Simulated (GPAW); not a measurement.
# GaSb (F-43m) in GPAW: notebook, part 3 of 4

GPAW 26.7.0. Earlier steps stand in the parts before.

## 5. Equation of state, revPBE

File run.py:

```python
from ase.eos import EquationOfState
from ase.io import Trajectory, read
from ase.units import GPa
from gpaw import GPAW, PW

atoms = read('POSCAR')

traj = Trajectory('eos.traj', 'w')
volumes, energies = [], []
for x in [0.94, 0.96, 0.98, 1.0, 1.02, 1.04, 1.06]:
    a = atoms.copy()
    a.set_cell(atoms.cell * x**(1 / 3), scale_atoms=True)
    calc = GPAW(mode=PW(600),
                xc='revPBE',
                kpts={'size': (6, 6, 6), 'gamma': True},
                occupations={'name': 'fermi-dirac', 'width': 0.05},
                nbands=18,
                convergence={'density': 1e-05, 'energy': 1e-05},
                maxiter=150,
                txt=f'eos-{x:.2f}.txt')
    a.calc = calc
    energies.append(a.get_potential_energy(force_consistent=True))
    volumes.append(a.get_volume())
    p = -a.get_stress()[:3].mean() / GPa
    calc.write(f'eos-{x:.2f}.gpw')
    traj.write(a)
    print(f'{x:.2f} {volumes[-1]:10.4f} A^3 {energies[-1]:14.6f} eV {p:9.3f} GPa', flush=True)

v0, e0, B = EquationOfState(volumes, energies, eos='birchmurnaghan').fit()
print(f'V0 = {v0:.4f} A^3, E0 = {e0:.6f} eV, B0 = {B / GPa:.2f} GPa')
```

File POSCAR:

```
GaSb
1.0
    0.0000000000      3.0590000000      3.0590000000
    3.0590000000      0.0000000000      3.0590000000
    3.0590000000      3.0590000000      0.0000000000
Sb Ga
1 1
Direct
    0.7500000000      0.7500000000      0.7500000000
    0.0000000000      0.0000000000      0.0000000000
```

Potentials or basis: the program's PAW data sets (release 1.2.1) made for this functional, pw.

Run with:

```console
$ OMP_NUM_THREADS=1 python run.py
```

The log of the run:

```text
__  _  _
 | _ |_)|_||  |
 |__||  | ||/\| - 26.7.0

Input parameters:
  mode=PW(ecut=600.0),
  convergence={'density': 1e-05, 'energy': 1e-05},
  kpts=MonkhorstPack(size=(6, 6, 6), gamma=True),
  maxiter=150,
  nbands=18,
  occupations=Occupations(name='fermi-dirac', width=0.05),
  xc=XC(name='revPBE')

Diagonalizing LCAO Hamiltonian
Converting LCAO to pw mode

                     Sb

       Ga

Atoms  # Å, Bohr magnetons
|   | symbol |        x |        y |        z |    initial magnetic moments |
|---|--------|----------|----------|----------|-----------------------------|
| 0 |     Sb | 4.526486 | 4.526486 | 4.526486 | ( 0.0000,  0.0000,  0.0000) |
| 1 |     Ga | 0.000000 | 0.000000 | 0.000000 | ( 0.0000,  0.0000,  0.0000) |

Unit cell  # Å
| periodic |        x |        y |        z |  lengths |    angles |
|----------|----------|----------|----------|----------|-----------|
|      yes | 0.000000 | 3.017657 | 3.017657 | 4.267612 | 60.000000 |
|      yes | 3.017657 | 0.000000 | 3.017657 | 4.267612 | 60.000000 |
|      yes | 3.017657 | 3.017657 | 0.000000 | 4.267612 | 60.000000 |

Number of symmetries: 24
Symmetry operations  # r_c * U_cc + t_c -> r_c
|    | kind |            matrix            |
|----|------|------------------------------|
|  0 |  E   |  1, 0, 0,  0, 1, 0,  0, 0, 1 |
|  1 |  σ   |  1, 0, 0,  0, 0, 1,  0, 1, 0 |
|  2 |  σ   |  1, 0,-1,  0, 1,-1,  0, 0,-1 |
|  3 |  C3  |  1, 0,-1,  0, 0,-1,  0, 1,-1 |
|  4 |  C3  |  1,-1, 0,  0,-1, 1,  0,-1, 0 |
|  5 |  σ   |  1,-1, 0,  0,-1, 0,  0,-1, 1 |
|  6 |  σ   |  0, 1, 0,  1, 0, 0,  0, 0, 1 |
|  7 |  C3  |  0, 1, 0,  0, 0, 1,  1, 0, 0 |
|  8 |  C2  |  0, 1,-1,  1, 0,-1,  0, 0,-1 |
|  9 |  S4  |  0, 1,-1,  0, 0,-1,  1, 0,-1 |
| 10 |  C3  |  0, 0, 1,  1, 0, 0,  0, 1, 0 |
| 11 |  σ   |  0, 0, 1,  0, 1, 0,  1, 0, 0 |
| 12 |  S4  |  0, 0,-1,  1, 0,-1,  0, 1,-1 |
| 13 |  C3  |  0, 0,-1,  0, 1,-1,  1, 0,-1 |
| 14 |  S4  |  0,-1, 1,  1,-1, 0,  0,-1, 0 |
| 15 |  C2  |  0,-1, 1,  0,-1, 0,  1,-1, 0 |
| 16 |  C3  |  0,-1, 0,  1,-1, 0,  0,-1, 1 |
| 17 |  S4  |  0,-1, 0,  0,-1, 1,  1,-1, 0 |
| 18 |  S4  | -1, 1, 0, -1, 0, 1, -1, 0, 0 |
| 19 |  C3  | -1, 1, 0, -1, 0, 0, -1, 0, 1 |
| 20 |  C3  | -1, 0, 1, -1, 1, 0, -1, 0, 0 |
| 21 |  S4  | -1, 0, 1, -1, 0, 0, -1, 1, 0 |
| 22 |  σ   | -1, 0, 0, -1, 1, 0, -1, 0, 1 |
| 23 |  C2  | -1, 0, 0, -1, 0, 1, -1, 1, 0 |

BZ-sampling:
  Number of BZ points: 216
  Number of IBZ points: 16

  Monkhorst-Pack size: [6, 6, 6]
  Monkhorst-Pack shift: [0.08333333333333333, 0.08333333333333333, 0.08333333333333333]

K-points  # in reciprocal-cell coordinates
|     |                                coordinates |     weight |
|-----|--------------------------------------------|------------|
|   0 | (  0.00000000,   0.00000000,   0.00000000) | 0.00462963 |
|   1 | (  0.16666667,   0.16666667,   0.00000000) | 0.02777778 |
|   2 | (  0.16666667,   0.16666667,   0.16666667) | 0.03703704 |
|   3 | (  0.33333333,   0.16666667,   0.16666667) | 0.05555556 |
|   4 | (  0.33333333,   0.33333333,  -0.33333333) | 0.05555556 |
|   5 | (  0.33333333,   0.33333333,   0.00000000) | 0.02777778 |
|   6 | (  0.33333333,   0.33333333,   0.16666667) | 0.11111111 |
|   7 | (  0.33333333,   0.33333333,   0.33333333) | 0.03703704 |
|   8 | (  0.50000000,   0.33333333,  -0.33333333) | 0.11111111 |
|   9 | (  0.50000000,   0.33333333,  -0.16666667) | 0.05555556 |
| ... |                                            |            |
|  15 | (  0.50000000,   0.50000000,   0.50000000) | 0.01851852 |

Plane wave coefficients: 1853
Cutoff: 600.0 eV

Spin-components: 1 (collinear spins)
Bands:           18
Projectors:      11
Spin-degeneracy: 2
Datatype:        complex128

Parallelization:
  kpt:    1
  domain: 1
  band:   1

Density:
  Valence electrons: 18.0
  Components: 1
  Grid points: [25 25 25]
  Charge: 0.0  # |e|

Potential:
  Grid points: [25 25 25]

species:
  Sb:
    name:    Antimony
    Z:       51.0
    valence: 15
    core:    36
    charge:  0.0  # [|e|]
    compensation charges:
      type: gauss
      rc: 0.36  # [Å]
      lmax: 2
    cutoffs:
      filter: 2.23  # [Å]
      core: 2.23  # [Å]
    projectors
    | kind |    occ | energy [eV] | rcut [Å] |
    |------|--------|-------------|----------|
    |   5s |  2.000 |     -12.751 |    1.154 |
    |   5p |  3.000 |      -4.783 |    1.233 |
    |   4d | 10.000 |     -33.492 |    1.196 |
    |    s |        |      14.460 |    1.154 |
    |    p |        |      22.428 |    1.233 |
    |    d |        |      -6.280 |    1.196 |

    Using partial waves for Sb as LCAO basis

  Ga:
    name:    Gallium
    Z:       31.0
    valence: 3
    core:    28
    charge:  0.0  # [|e|]
    compensation charges:
      type: gauss
      rc: 0.37  # [Å]
      lmax: 2
    cutoffs:
      filter: 2.06  # [Å]
      core: 4.17  # [Å]
    projectors
    | kind |    occ | energy [eV] | rcut [Å] |
    |------|--------|-------------|----------|
    |   4s |  2.000 |      -8.879 |    1.164 |
    |   4p |  1.000 |      -2.530 |    1.164 |
    |    s |        |      18.332 |    1.164 |
    |    p |        |      24.682 |    1.164 |
    |    d |        |       0.000 |    1.164 |

    Using partial waves for Ga as LCAO basis

Reference energy: -229177.001197  # eV

eigensolver:
  PPCG
  Converge bands: occupied
  niter=2

density mixing:
  MSR1-Mixer
  Pratt-step length: 0.05
  Maximum mixing coefficient: 0.75
  Old densities: 10
  SVD Regularization: 0.005
  Good broyden scale: 1.0
  Trust region scale: 1.0
  Backstep threshold: 4.0
  History deletion threshold: 6.0
  Fourier metric: weight=20.0, sigma=0.015

occupation numbers:
  Fermi-Dirac:
    width: 0.0500  # eV

poisson solver:
  ecut: 4800.0  # eV

xc functional:
  name: revPBE with 2 nearest neighbor stencil

convergence criteria:
- Maximum integral of absolute [dens]ity change: 1e-05 electrons / valence electron
- Maximum [total energy] change in last 3 cyles: 1e-05 eV / valence electron
- Maximum integral of absolute [eigenst]ate change: 4e-08 eV^2 / valence electron
maximum number of iterations: 150

SCF iterations
|iter     | |      energy | eigst |  dens |
|---------|-|-------------|-------|-------|
|iter:   1| |   -6.955559 | +0.21 |       |
|iter:   2| |   -6.960697 | -2.02 | -1.28 |
|iter:   3| |   -6.960113 | -2.40 | -1.30 |
|iter:   4| |   -6.964916 | -3.09 | -1.83 |
|iter:   5| |   -6.965459 | -4.10 | -2.57 |
|iter:   6| |   -6.965626 | -4.78 | -2.94 |
|iter:   7| |   -6.965627c| -6.58 | -4.03 |
|iter:   8| |   -6.965627c| -7.30 | -4.50 |
|iter:   9| |   -6.965627c| -8.19c| -5.41c|

Converged in 9 steps
Energy contributions relative to reference atoms: (reference = -229177.001197)

Energy contributions:
  Kinetic:          17.036765
  Coulomb:         -14.614648
  Zero:              0.174780
  External:          0.000000
  Xc:               -9.562471
  Entropy:          -0.000108
  Spinorbit:         0.000000
  ----------------------------
  Free energy:      -6.965681
  Extrapolated:     -6.965627

dipole moment: (-10.725168, -10.725168, -10.725168)  # |e|*Ang

Fermi level: 5.644
Eigenvalues  # (at kpt = [0.000, 0.000, 0.000])
| band index |      eig [eV] | occ [0-2] |
|------------|---------------|-----------|
|          0 |       -23.440 |     2.000 |
|          1 |       -23.440 |     2.000 |
|          2 |       -23.440 |     2.000 |
|          3 |       -23.421 |     2.000 |
|          4 |       -23.421 |     2.000 |
|          5 |        -6.316 |     2.000 |
|          6 |         5.392 |     1.987 |
|          7 |         5.392 |     1.987 |
|          8 |         5.392 |     1.987 |
|          9 |         5.854 |     0.029 |
|         10 |         8.206 |     0.000 |
|         11 |         8.206 |     0.000 |
|         12 |         8.206 |     0.000 |
|         13 |        11.436 |     0.000 |
|         14 |        14.178 |     0.000 |
|         15 |        14.178 |     0.000 |
|         16 |        15.029 |     0.000 |
|         17 |        15.029 |     0.000 |

Gap: 0.462 eV
Transition (v -> c):
  (s=0, k=0, n=8, [0.00, 0.00, 0.00]) -> (s=0, k=0, n=9, [0.00, 0.00, 0.00])
No difference between direct/indirect transitions

Stress tensor  # eV/Ang^3
|         x |         y |         z |
|-----------|-----------|-----------|
| -0.038247 | -0.000000 | -0.000000 |
| -0.000000 | -0.038247 |  0.000000 |
| -0.000000 |  0.000000 | -0.038247 |

# Writing to eos-0.96.gpw (mode='')
```

Wall time 33 s (1 thread of Intel Xeon 6975P-C (Granite Rapids), shared host); peak memory 0.26 GiB.

Results:

| Item | Value |
| --- | --- |
| Equilibrium volume | 30.86 Å³/atom (rough: see the caveat) |
| Bulk modulus | 38 GPa (rough) |

Energy against volume, from the lowest point:
```
volume (Å³/atom)  energy (meV/atom)
          26.907              80.72
          27.480              56.03
          28.052              36.59
          28.625              21.80
          29.197              11.04
          29.770               3.85
          30.342               0.00
```

Caveat: the minimum lies near or beyond the end of the volumes run. The run has no spin-orbit coupling, so splittings on Sb are missing.

## 6. Band structure, revPBE, spin-orbit coupling, no magnetisation

File run.py:

```python
import numpy as np
from ase.dft.bandgap import bandgap
from ase.io import write
from ase.spacegroup import crystal
from ase.units import GPa
from gpaw import GPAW, PW
from gpaw.spinorbit import soc_eigenstates

# Sb 4c
# Ga 4a
atoms = crystal(['Sb', 'Ga'],
                basis=[[0.25, 0.25, 0.25],
                       [0.0, 0.0, 0.0]],
                spacegroup=216, setting=1,  # F-43m
                cellpar=[6.118, 6.118, 6.118, 90.0, 90.0, 90.0],
                primitive_cell=True)

calc = GPAW(mode=PW(600),
            xc='revPBE',
            kpts={'size': (6, 6, 6), 'gamma': True},
            occupations={'name': 'fermi-dirac', 'width': 0.05},
            nbands=18,
            convergence={'density': 1e-05, 'energy': 1e-05},
            maxiter=150,
            txt='gpaw.txt')
atoms.calc = calc
energy = atoms.get_potential_energy()
forces = atoms.get_forces()
stress = atoms.get_stress()
calc.write('gs.gpw')
write('result.traj', atoms)
print(f'Energy: {energy:.6f} eV')
print('Forces (eV/A):')
print(forces.round(4))
print('Stress (GPa):', (stress / GPa).round(3))
print('Fermi level:', round(calc.get_fermi_level(), 4), 'eV')
print(f'Gap: {bandgap(calc)[0]:.4f} eV, direct: {bandgap(calc, direct=True)[0]:.4f} eV')

path = atoms.cell.bandpath('GXWKGLUWLK,UX', npoints=60, eps=1e-4)
bs_calc = calc.fixed_density(kpts=path, symmetry='off', nbands=30,
                             convergence={'bands': 'CBM+6.0', 'eigenstates': 1e-6}, txt='bands.txt')
bs = bs_calc.band_structure()
bs.write('bs.json')
print(f'Gap on the path: {bandgap(bs_calc)[0]:.4f} eV')

soc = soc_eigenstates(bs_calc, theta=0, phi=0)
np.savetxt('soc_bands.dat', soc.eigenvalues(), fmt='%.4f')
mesh = soc_eigenstates('gs.gpw', theta=0, phi=0)
np.savetxt('soc_mesh.dat', mesh.eigenvalues(), fmt='%.4f')
print('Fermi level with spin-orbit coupling:', round(mesh.fermi_level, 4), 'eV')
```

Potentials or basis: the program's PAW data sets (release 1.2.1) made for this functional, pw.

Run with:

```console
$ OMP_NUM_THREADS=1 python run.py
```

gpaw.txt:

```text
__  _  _
 | _ |_)|_||  |
 |__||  | ||/\| - 26.7.0

Input parameters:
  mode=PW(ecut=600.0),
  convergence={'density': 1e-05, 'energy': 1e-05},
  kpts=MonkhorstPack(size=(6, 6, 6), gamma=True),
  maxiter=150,
  nbands=18,
  occupations=Occupations(name='fermi-dirac', width=0.05),
  xc=XC(name='revPBE')

Diagonalizing LCAO Hamiltonian
Converting LCAO to pw mode

            Sb

       Ga

Atoms  # Å, Bohr magnetons
|   | symbol |        x |        y |        z |    initial magnetic moments |
|---|--------|----------|----------|----------|-----------------------------|
| 0 |     Sb | 1.529500 | 1.529500 | 1.529500 | ( 0.0000,  0.0000,  0.0000) |
| 1 |     Ga | 0.000000 | 0.000000 | 0.000000 | ( 0.0000,  0.0000,  0.0000) |

Unit cell  # Å
| periodic |        x |        y |        z |  lengths |    angles |
|----------|----------|----------|----------|----------|-----------|
|      yes | 0.000000 | 3.059000 | 3.059000 | 4.326079 | 60.000000 |
|      yes | 3.059000 | 0.000000 | 3.059000 | 4.326079 | 60.000000 |
|      yes | 3.059000 | 3.059000 | 0.000000 | 4.326079 | 60.000000 |

Number of symmetries: 24
Symmetry operations  # r_c * U_cc + t_c -> r_c
|    | kind |            matrix            |
|----|------|------------------------------|
|  0 |  E   |  1, 0, 0,  0, 1, 0,  0, 0, 1 |
|  1 |  σ   |  1, 0, 0,  0, 0, 1,  0, 1, 0 |
|  2 |  σ   |  1, 0,-1,  0, 1,-1,  0, 0,-1 |
|  3 |  C3  |  1, 0,-1,  0, 0,-1,  0, 1,-1 |
|  4 |  C3  |  1,-1, 0,  0,-1, 1,  0,-1, 0 |
|  5 |  σ   |  1,-1, 0,  0,-1, 0,  0,-1, 1 |
|  6 |  σ   |  0, 1, 0,  1, 0, 0,  0, 0, 1 |
|  7 |  C3  |  0, 1, 0,  0, 0, 1,  1, 0, 0 |
|  8 |  C2  |  0, 1,-1,  1, 0,-1,  0, 0,-1 |
|  9 |  S4  |  0, 1,-1,  0, 0,-1,  1, 0,-1 |
| 10 |  C3  |  0, 0, 1,  1, 0, 0,  0, 1, 0 |
| 11 |  σ   |  0, 0, 1,  0, 1, 0,  1, 0, 0 |
| 12 |  S4  |  0, 0,-1,  1, 0,-1,  0, 1,-1 |
| 13 |  C3  |  0, 0,-1,  0, 1,-1,  1, 0,-1 |
| 14 |  S4  |  0,-1, 1,  1,-1, 0,  0,-1, 0 |
| 15 |  C2  |  0,-1, 1,  0,-1, 0,  1,-1, 0 |
| 16 |  C3  |  0,-1, 0,  1,-1, 0,  0,-1, 1 |
| 17 |  S4  |  0,-1, 0,  0,-1, 1,  1,-1, 0 |
| 18 |  S4  | -1, 1, 0, -1, 0, 1, -1, 0, 0 |
| 19 |  C3  | -1, 1, 0, -1, 0, 0, -1, 0, 1 |
| 20 |  C3  | -1, 0, 1, -1, 1, 0, -1, 0, 0 |
| 21 |  S4  | -1, 0, 1, -1, 0, 0, -1, 1, 0 |
| 22 |  σ   | -1, 0, 0, -1, 1, 0, -1, 0, 1 |
| 23 |  C2  | -1, 0, 0, -1, 0, 1, -1, 1, 0 |

BZ-sampling:
  Number of BZ points: 216
  Number of IBZ points: 16

  Monkhorst-Pack size: [6, 6, 6]
  Monkhorst-Pack shift: [0.08333333333333333, 0.08333333333333333, 0.08333333333333333]

K-points  # in reciprocal-cell coordinates
|     |                                coordinates |     weight |
|-----|--------------------------------------------|------------|
|   0 | (  0.00000000,   0.00000000,   0.00000000) | 0.00462963 |
[... 78 lines left out ...]
    |   4p |  1.000 |      -2.530 |    1.164 |
    |    s |        |      18.332 |    1.164 |
    |    p |        |      24.682 |    1.164 |
    |    d |        |       0.000 |    1.164 |

    Using partial waves for Ga as LCAO basis

Reference energy: -229177.001197  # eV

eigensolver:
  PPCG
  Converge bands: occupied
  niter=2

density mixing:
  MSR1-Mixer
  Pratt-step length: 0.05
  Maximum mixing coefficient: 0.75
  Old densities: 10
  SVD Regularization: 0.005
  Good broyden scale: 1.0
  Trust region scale: 1.0
  Backstep threshold: 4.0
  History deletion threshold: 6.0
  Fourier metric: weight=20.0, sigma=0.015

occupation numbers:
  Fermi-Dirac:
    width: 0.0500  # eV

poisson solver:
  ecut: 4800.0  # eV

xc functional:
  name: revPBE with 2 nearest neighbor stencil

convergence criteria:
- Maximum integral of absolute [dens]ity change: 1e-05 electrons / valence electron
- Maximum [total energy] change in last 3 cyles: 1e-05 eV / valence electron
- Maximum integral of absolute [eigenst]ate change: 4e-08 eV^2 / valence electron
maximum number of iterations: 150

SCF iterations
|iter     | |      energy | eigst |  dens |
|---------|-|-------------|-------|-------|
|iter:   1| |   -7.022492 | +0.18 |       |
|iter:   2| |   -7.027630 | -2.02 | -1.28 |
|iter:   3| |   -7.028578 | -2.42 | -1.31 |
|iter:   4| |   -7.033104 | -3.09 | -1.83 |
|iter:   5| |   -7.033588 | -4.10 | -2.56 |
|iter:   6| |   -7.033777 | -4.72 | -2.92 |
|iter:   7| |   -7.033777 | -6.46 | -4.03 |
|iter:   8| |   -7.033778c| -7.19 | -4.49 |
|iter:   9| |   -7.033778c| -7.90c| -5.37c|

Converged in 9 steps
Energy contributions relative to reference atoms: (reference = -229177.001197)

Energy contributions:
  Kinetic:          12.721937
  Coulomb:         -11.076650
  Zero:              0.178247
  External:          0.000000
  Xc:               -8.856954
  Entropy:          -0.000715
  Spinorbit:         0.000000
  ----------------------------
  Free energy:      -7.034135
  Extrapolated:     -7.033778

dipole moment: (-20.228812, -20.228812, -20.228812)  # |e|*Ang

Fermi level: 5.079
Eigenvalues  # (at kpt = [0.000, 0.000, 0.000])
| band index |      eig [eV] | occ [0-2] |
|------------|---------------|-----------|
|          0 |       -23.797 |     2.000 |
|          1 |       -23.797 |     2.000 |
|          2 |       -23.797 |     2.000 |
|          3 |       -23.781 |     2.000 |
|          4 |       -23.781 |     2.000 |
|          5 |        -6.452 |     2.000 |
[... 10 lines left out ...]
|         16 |        14.574 |     0.000 |
|         17 |        14.574 |     0.000 |

Gap: 0.161 eV
Transition (v -> c):
  (s=0, k=0, n=8, [0.00, 0.00, 0.00]) -> (s=0, k=0, n=9, [0.00, 0.00, 0.00])
No difference between direct/indirect transitions

Forces  # eV/Ang
|       x |        y |       z |
|---------|----------|---------|
| 0.00000 | -0.00000 | 0.00000 |  # Sb   0
| 0.00000 | -0.00000 | 0.00000 |  # Ga   1

Stress tensor  # eV/Ang^3
|         x |         y |         z |
|-----------|-----------|-----------|
| -0.022023 |  0.000000 |  0.000000 |
|  0.000000 | -0.022023 |  0.000000 |
|  0.000000 |  0.000000 | -0.022023 |

# Writing to gs.gpw (mode='')
```

bands.txt:

```text
Diagonalizing LCAO Hamiltonian
Converting LCAO to pw mode
convergence criteria:
- Maximum integral of absolute [eigenst]ate change: 1e-06 eV^2 / valence electron
maximum number of iterations: 150

SCF iterations
|iter     | |      energy | eigst |  dens |
|---------|-|-------------|-------|-------|
|iter:   1| |             | +0.61 |       |
[... 65 lines left out ...]
         [0.41071429, 0.41071429, 0.67857143],
         [0.39285714, 0.39285714, 0.71428571],
         [0.375     , 0.375     , 0.75      ],
         [0.625     , 0.25      , 0.625     ],
         [0.59375   , 0.1875    , 0.59375   ],
         [0.5625    , 0.125     , 0.5625    ],
         [0.53125   , 0.0625    , 0.53125   ],
         [0.5       , 0.        , 0.5       ]])),
  maxiter=150,
  nbands=30,
  occupations=Occupations(name='fermi-dirac', width=0.05),
  symmetry=Symmetry(point_group=False, time_reversal=False),
  xc=XC(name='revPBE')
```

Run time: 19 s. Hardware: 1 thread of Intel Xeon 6975P-C (Granite Rapids), shared host; peak memory 0.28 GiB.

Results:

* Free energy: -7.0341 eV
* Pressure: 3.5 GPa
* Band gap along the path: none (metal or under the smearing width)

Levels at the corners of the path, in eV from the Fermi level:
```tsv
point	band 15	band 16	band 17	band 18	band 19	band 20	band 21	band 22
Γ	-0.10	-0.10	-0.01	-0.01	-0.01	-0.01	2.41	2.41
X	-2.97	-2.97	-2.69	-2.69	0.73	0.73	1.08	1.08
W	-3.81	-3.45	-3.34	-3.32	3.24	3.67	4.14	4.17
K	-3.97	-3.75	-2.45	-2.42	1.21	1.24	3.61	3.76
Γ	-0.10	-0.10	-0.01	-0.01	-0.01	-0.01	2.41	2.41
L	-1.65	-1.65	-1.20	-1.20	0.24	0.24	3.47	3.47
U	-3.97	-3.75	-2.45	-2.42	1.21	1.24	3.61	3.76
W	-3.81	-3.45	-3.34	-3.32	3.24	3.67	4.14	4.17
L	-1.65	-1.65	-1.20	-1.20	0.24	0.24	3.47	3.47
K	-3.97	-3.75	-2.45	-2.42	1.21	1.24	3.61	3.76
U	-3.97	-3.75	-2.45	-2.42	1.21	1.24	3.61	3.76
X	-2.97	-2.97	-2.69	-2.69	0.73	0.73	1.08	1.08
```

Caveat: spin-orbit coupling was added after a scalar SCF, so levels and gaps hold it while energy, forces, pressure and moments don't; this program's spin-orbit splittings come out too wide for heavy elements; this crystal is a semiconductor, whose small gap the functional closes, so the metal is an error of the method.

(Part 3 of 4 ends here.)
